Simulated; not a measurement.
Crystal: NbW.

```
W Nb
1.0
     1.61743   -2.27363    0.00000
     1.61743    2.27363    0.00000
     0.00000    0.00000    4.59849
W Nb
1 1
Direct
  0.50000 0.50000 0.50000
  0.00000 0.00000 0.00000
```

The cell comes from a database or a generator and needn't be the stable form of this composition.

- Program: an electronic-structure code
- Task: relaxation of cell and atoms
- Functional: HSE06
- Potentials or basis: built-in PAW
- Cutoff: 420 eV (not typed: the program's choice for these potentials)
- k mesh: 5 × 5 × 3
- Occupations: fermi-dirac, width 0.05 eV
- Spin: no spin polarisation

At the start: volume 16.91 Å³/atom.

Question: Where does the relaxation end?

Answer: It ends after 6 steps and the volume is 16.57 Å³/atom (-2.0 %); space group Cmmm (No. 65, to 0.05 Å).

The path:
```tsv
step	energy change (eV)	largest force (eV/Å)	volume (Å³)
1	0.0000	0.0000	33.82
2	-0.0131	0.0000	33.20
3	-0.0142	0.0000	33.08
4	-0.0144	0.0000	33.11
5	-0.0144	0.0000	33.14
6	-0.0141	0.0000	33.14
```

Final structure:
```
CELL_PARAMETERS angstrom
1.60708 -2.23822 0.00000
1.60708 2.23822 0.00000
0.00000 0.00000 4.60667
ATOMIC_POSITIONS crystal
W 0.50000 0.50000 0.50000
Nb 0.00000 0.00000 0.00000
```

Caveat: the k mesh is coarse (spacing up to 0.48 Å⁻¹), so the values aren't converged, least of all with exact exchange; the plane-wave basis is chosen anew once the cell has moved, so the energies of steps on either side of that aren't comparable; the PAW data sets come from PBE, with cores solved anew for the run's functional, which leaves a small shift of forces and pressure.

The HSE06 cell relaxation behind this (2 atoms in its input) took 1.9 min of wall time on one NVIDIA H100 GPU, with 2 threads of AMD EPYC 7R13 (Zen 3). The host was shared, so the time is rough. The program was a development build.
